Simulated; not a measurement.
YSb: frozen-core PAW against all-electron methods

```
Y Sb
1.0
     0.00000    3.09500    3.09500
     3.09500    0.00000    3.09500
     3.09500    3.09500    0.00000
Y Sb
1 1
Direct
  0.50000 0.50000 0.50000
  0.00000 0.00000 0.00000
```

Atoms are numbered in the order listed.

Conventional cell: a = 6.190 Å, b = 6.190 Å, c = 6.190 Å, α = 90.00°, β = 90.00°, γ = 90.00°. Around Y (atom 1) lie 6 Sb at 3.10 Å. Around Sb (atom 2) lie 6 Y at 3.10 Å.

The cell is COD entry 1537612, as deposited and not checked against the literature; nothing was relaxed. It differs from other determinations.

No spin–orbit coupling, which matters for the heavy atoms here.

Methods: DFT, PBE, PAW with the program's default frozen-core files, scalar-relativistic; DFT, PBE, all-electron LAPW, scalar-relativistic.

For PAW: a Γ-centred 11×11×11 k mesh, Fermi–Dirac smearing of 0.03 eV, cutoff 420 eV, no spin polarisation. LAPW targets a basis error of 1 meV/atom. The runs share mesh, smearing and spin set-up. Plane-wave (PAW) pressures include the program's estimate of the Pulay term.

Stress and pressure are positive in compression.

Levels count from the Fermi level.

PAW results:

| quantity | PAW |
| --- | --- |
| pressure (GPa) | 0.40 |
| highest filled level at X (eV) | -0.511 |
| lowest empty level at X (eV) | 2.426 |
| highest filled level at Γ (eV) | -9.930 |
| lowest empty level at Γ (eV) | 0.642 |
| highest filled level at L (eV) | -1.863 |
| lowest empty level at L (eV) | 2.813 |

(1) What does LAPW (all electrons) give for the same quantities?

## Answers

(1) 
| quantity | LAPW |
| --- | --- |
| pressure (GPa) | 0.41 |
| highest filled level at X (eV) | -0.511 |
| lowest empty level at X (eV) | 2.427 |
| highest filled level at Γ (eV) | -9.929 |
| lowest empty level at Γ (eV) | 0.642 |
| highest filled level at L (eV) | -1.863 |
| lowest empty level at L (eV) | 2.813 |

Timing: of two timed runs behind this (inputs of 2 atoms), the shorter needed 13 s of wall time and the longer 24 s, on one thread of Arm Neoverse V2. Launch command: `dft run input.yaml --threads 1 --pin off --max-ram 2048MiB --backend cpu --events-out ev --progress --plain --runs-dir out`. The hosts were shared, so the times are rough. The program was a development build.
